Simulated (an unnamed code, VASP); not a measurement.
**CdO2 in VASP and in the unnamed code**

File INCAR:

```
PREC = Accurate
ENCUT = 520
EDIFF = 1E-7
ISMEAR = -1
SIGMA = 0.05
LREAL = False
LASPH = True
NELM = 80
ALGO = Normal
ISIF = 2
LWAVE = False
LCHARG = False
GGA = PE
NBANDS = 19
```

Contents of KPOINTS:

```
Automatic mesh
0
Gamma
  9 9 7
```

The input POSCAR:

```
CdO2
1.0
    3.4762295762      0.0000000000      0.0000000000
   -1.7381147881      3.0105031223      0.0000000000
    0.0000000000      0.0000000000      4.1480760000
Cd O
1 2
Direct
   -0.0055000000      0.0047190000     -0.0075420000
    0.3413590000      0.6652910000      0.2429060000
    0.6802470000      0.3416310000      0.7421090000
```

Contents of input.yaml:

```yaml
crystal:
  lattice:
    - [3.4762295762, 0.0, 0.0]
    - [-1.7381147881, 3.0105031223, 0.0]
    - [0.0, 0.0, 4.148076]
  atoms:
    - { symbol: Cd, position: [-0.0055, 0.004719, -0.007542] }
    - { symbol: O, position: [0.341359, 0.665291, 0.242906] }
    - { symbol: O, position: [0.680247, 0.341631, 0.742109] }
hamiltonian:
  xc: pbe
  pseudopotentials: { kind: paw }
kpoints:
  mp_grid: { grid: [9, 9, 7] }
scf:
  occupations: { method: fermi_dirac, width: 0.05 }
output:
  forces: true
  stress: true
  eigenvalues: true
```

Change from the starting cell: atoms moved at random, drawn with an rms of 0.05 Å.

Alike in both runs: task single point; functional PBE; k mesh 9 × 9 × 7; occupations fermi-dirac, width 0.05 eV; no spin polarisation.

|  | VASP | unnamed code |
| --- | --- | --- |
| version | VASP 6.6.1 | unnamed code |
| potentials or method | VASP PAW PBE potentials, release 64 (Cd, O) | unnamed-code PAW |
| plane-wave cutoff (eV) | 520 | 420 |
| valence electrons in the cell | 24 | 32 |

VASP gave:

- gap on the k mesh at the Fermi level (eV): none
- pressure (GPa): -4.9
- largest component of the traceless stress (GPa): 0.75
- rms of the force components (eV/Å): 0.228

Q: Estimate the unnamed code's values.

A: gap on the k mesh at the Fermi level (eV): none; pressure (GPa): -6.1; largest component of the traceless stress (GPa): 0.21; rms of the force components (eV/Å): 0.226.

Atom by atom the forces differ by 0.053 eV/Å (rms over components). A gap of «none» marks a metal or a gap that the smearing closes. With one functional, cell and mesh, what is left measures potentials, basis and numerics. The two sets of potentials don't hold the same shells in valence.

Caveats: the pressure holds a Pulay correction of +0.6 GPa for the finite cutoff (unnamed code).

Run times:

|  | VASP | unnamed code |
| --- | --- | --- |
| wall time | not given | 11 s |
| run on | 1 core | 2 threads |
| processor | AMD EPYC 9R45 (Zen 5) | Arm Neoverse V1 |
| launch command | `mpirun -np 1 vasp_std > vasp.out` | `dft run input.yaml --threads 2 --pin off --max-ram 5120MiB --backend cpu --events-out ev --progress --plain --runs-dir out` |

Each time is that of a single run on a host shared with other jobs, which can slow it. A time includes anything else that the run computed. The unnamed code was a development build. These times show the scale of the cost.
